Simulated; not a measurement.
Relaxed bulk GaP:

```
CELL_PARAMETERS angstrom
0.00000 2.71923 2.71923
2.71923 0.00000 2.71923
2.71923 2.71923 0.00000
ATOMIC_POSITIONS crystal
Ga 0.00000 0.00000 0.00000
P 0.75000 0.75000 0.75000
```

Miller indices refer to the conventional cell of F-43m (No. 216), a = 5.438 Å, b = 5.438 Å, c = 5.438 Å, α = 90.00°, β = 90.00°, γ = 90.00°. The bulk's gap is 1.45 eV.

These are results of DFT PBEsol, scalar-relativistic, plane waves, PAW, not measurements. Cutoff 420 eV, Gaussian smearing of 0.05 eV, no spin polarisation. A dipole correction acts along the normal.

The slab isn't stoichiometric, so its surface energy depends on the chemical potentials; it is given with the excess atoms taken from the element's standard state, a limit at which the compound may itself be unstable, so the figure can be too low. This cut of an insulator is polar or leaves open shells, so the slab is metallic here; real surfaces compensate by reconstruction or adsorbates.

A relaxed slab with low-index faces, about a nanometre thick, has these properties:

For this slab, the surface energy with the excess atoms taken from the elements is 2.16 J/m². The gap of the slab on the mesh is none (metal or semimetal). The work function is 6.29 eV.

(1) Which low-index plane was cut, and which atoms end it?

Answers

(1) The (100) plane, with P in the top plane and P in the bottom one as cut, before relaxation. The planes from bottom to top: P, Ga, P, Ga, P, Ga, P, Ga, P, Ga, P.

Timing: 6 of the runs behind this (inputs of 2 to 11 atoms) needed 4.8 s to 4.1 min of wall time each (median 8.2 s), on 1 to 4 threads of various Arm Neoverse and Intel Xeon processors (where recorded). For example: PBEsol cell relaxation (2 atoms), 11 s on one thread; PBEsol relaxation (11 atoms), 4.1 min on one thread. This isn't a like-for-like benchmark. Some hosts were shared, and the program was a development build.
